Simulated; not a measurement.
A plane-wave DFT run (scalar-relativistic PAW potentials unless the input names others): input and command.

```yaml
crystal:
  lattice:
    - [3.1407285108, 0.0, 0.0]
    - [-1.5703642554, 2.7199506767, 0.0713987053]
    - [0.0, 0.7353650455, 28.0139064959]
  atoms:
    - { symbol: Mo, position: [0.6666666667, 0.3333333333, 0.0] }
    - { symbol: Mo, position: [0.3333333333, 0.6666666667, 0.775531177] }
    - { symbol: Mo, position: [0.3333333333, 0.6666666667, 0.224468823] }
    - { symbol: S, position: [0.3333333333, 0.6666666667, 0.0556609006] }
    - { symbol: S, position: [0.6666666667, 0.3333333333, 0.8311968859] }
    - { symbol: S, position: [0.6666666667, 0.3333333333, 0.2800842459] }
    - { symbol: S, position: [0.3333333333, 0.6666666667, 0.9443390994] }
    - { symbol: S, position: [0.6666666667, 0.3333333333, 0.7199157541] }
    - { symbol: S, position: [0.6666666667, 0.3333333333, 0.1688031141] }
basis:
  ecutwfc: 420
kpoints:
  mp_grid: { grid: [12, 12, 1] }
hamiltonian:
  xc: pbesol
  pseudopotentials: { kind: nc }
scf:
  occupations: { method: gaussian, width: 0.05 }
  max_iter: 50
output:
  forces: true
  eigenvalues: true
  stress: true
magnetization:
  spin_polarized: true
  spin_orbit: true
```

```bash
dft run input.yaml --threads 2 --pin off --max-ram 5120MiB --backend cpu --events-out ev --progress --plain --runs-dir out
```

Will this input run?

The program refuses it, because of spin-orbit coupling on scalar files and without noncollinear: true (magnetization: not typed → {"spin_polarized": true, "spin_orbit": true}; hamiltonian.pseudopotentials: not typed → {"kind": "nc"}). Without those keys it is accepted.

Abridged log:
```
Error: 2 input errors — fix all and re-run
  1. inconsistent input (magnetization.spin_orbit, magnetization.noncollinear): true requires noncollinear: true — spin–orbit coupling acts on 2-spinor wavefunctions; set both flags
  2. inconsistent input (magnetization.spin_orbit, hamiltonian.pseudopotentials.kind): true requires a fully-relativistic hamiltonian.pseudopotentials.kind (nc_fr or paw_fr), or kind: all_electron without datasets and paw, which then solves Dirac's equation on LAPW. paw_fr resolves this project's PAW files (source: dft) by j as it reads them
```